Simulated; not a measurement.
Crystal: NbRu.

```
Ru Nb
1.0
     3.18400    0.00000    0.00000
     0.00000    3.18400    0.00000
     0.00000    0.00000    3.18400
Ru Nb
1 1
Cartesian
  1.5920 1.5920 1.5920
  0.0000 0.0000 0.0000
```

| Item | Value |
| --- | --- |
| Program | unnamed code |
| Task | relaxation of cell and atoms |
| Functional | RPBE |
| Dispersion | D4 |
| Potentials or basis | built-in PAW |
| Cutoff | 420 eV (not typed: the program's choice for these potentials) |
| k mesh | 8 × 8 × 8 |
| Occupations | fermi-dirac, width 0.05 eV |
| Spin | no spin polarisation |

At the start: volume 16.14 Å³/atom.

Task: How do energy, volume and symmetry change on relaxing?

Result: It ends after 4 steps and the volume is 15.73 Å³/atom (-2.5 %); space group Pm-3m (No. 221, to 0.05 Å).

Step by step:
| step | energy change (eV) | largest force (eV/Å) | volume (Å³) |
| --- | --- | --- | --- |
| 1 | 0.0000 | 0.0000 | 32.28 |
| 2 | -0.0151 | 0.0000 | 31.53 |
| 3 | -0.0152 | 0.0000 | 31.46 |
| 4 | -0.0149 | 0.0000 | 31.46 |

Final structure:
```
Ru Nb
1.0
     3.15699    0.00000    0.00000
     0.00000    3.15699    0.00000
     0.00000    0.00000    3.15699
Ru Nb
1 1
Cartesian
  1.5785 1.5785 1.5785
  0.0000 0.0000 0.0000
```

Caveat: the plane-wave basis is chosen anew once the cell has moved, so the energies of steps on either side of that aren't comparable; pairwise dispersion overbinds metals, which lowers pressure and volume; the PAW data sets come from PBE, with cores solved anew for the run's functional, which leaves a small shift of forces and pressure.

The RPBE+D4 cell relaxation behind this (2 atoms in its input) took 4.9 s (wall time) on 2 threads of Arm Neoverse V1, with a peak memory of 0.31 GiB. Command: `dft run input.yaml --threads 2 --pin off --max-ram 5632MiB --backend cpu --events-out ev --progress --plain --runs-dir out`. The host was shared, and the program was a development build.
